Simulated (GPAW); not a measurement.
CdO2:

```xyz
3
Lattice="3.4762 0.0000 0.0000 -1.7381 3.0105 0.0000 0.0000 0.0000 4.1481" Properties=species:S:1:pos:R:3 pbc="T T T"
Cd    0.0000    0.0000    0.0000
O     0.0000    2.0070    1.0130
O     1.7381    1.0035    3.1350
```

The cell comes from a database or a generator and needn't be the stable form of this composition.

| Property | Result |
| --- | --- |
| Program | GPAW 26.7.0 |
| Task | relaxation of cell and atoms |
| Functional | PBEsol |
| Dispersion | D3 |
| Potentials or basis | PAW data sets generated in the run's folder for this functional |
| Cutoff | 800 eV |
| Basis | pw |
| k mesh | 7 × 7 × 5 |
| Occupations | fermi-dirac, width 0.05 eV |
| Spin | no spin polarisation |

At the start: pressure -12.3 GPa; volume 14.47 Å³/atom.

**Question.** How do energy, volume and symmetry change on relaxing?

**Answer.** Over 14 steps the energy falls by 145.0 meV/atom and the volume is 11.43 Å³/atom (-21.0 %); space group P-3m1 (No. 164, to 0.05 Å).

The path:
| step | energy change (eV) | largest force (eV/Å) | pressure (GPa) | volume (Å³) |
| --- | --- | --- | --- | --- |
| 1 | 0.0000 | 0.3218 | -12.31 | 43.41 |
| 2 | -0.0526 | 0.2274 | -11.19 | 42.73 |
| 3 | -0.2119 | 0.6550 | 1.95 | 37.73 |
| 4 | -0.2274 | 0.4533 | -1.43 | 38.54 |
| 5 | -0.2387 | 0.4134 | -2.06 | 38.52 |
| 6 | -0.3682 | 0.4169 | -6.85 | 36.40 |
| 7 | -0.3962 | 0.2404 | -4.41 | 35.80 |
| 8 | -0.4144 | 0.1543 | 1.37 | 34.02 |
| 9 | -0.4172 | 0.0359 | 0.55 | 34.46 |
| 10 | -0.4189 | 0.0697 | 0.13 | 34.51 |
| 11 | -0.4258 | 0.1378 | -0.80 | 34.56 |
| 12 | -0.4326 | 0.1221 | -0.97 | 34.48 |
| 13 | -0.4347 | 0.0513 | -0.48 | 34.36 |
| 14 | -0.4349 | 0.0066 | -0.07 | 34.30 |

Final structure:
```xyz
3
Lattice="3.3424 0.0000 0.0000 -1.6712 2.8946 0.0000 0.0000 0.0000 3.5449" Properties=species:S:1:pos:R:3 pbc="T T T"
Cd    0.0000    0.0000    0.0000
O     0.0000    1.9298    1.0057
O     1.6712    0.9649    2.5392
```

Caveat: the real-space grid changes only in steps as the cell moves; the volume moved by over 15 % at a fixed basis, so the end points are rough; pairwise dispersion overbinds metals, which lowers pressure and volume.

Run time: the PBEsol+D3 cell relaxation behind this (3 atoms in its input) needed 6.3 min (wall time) on one thread of Arm Neoverse V1. The host was shared with other jobs.
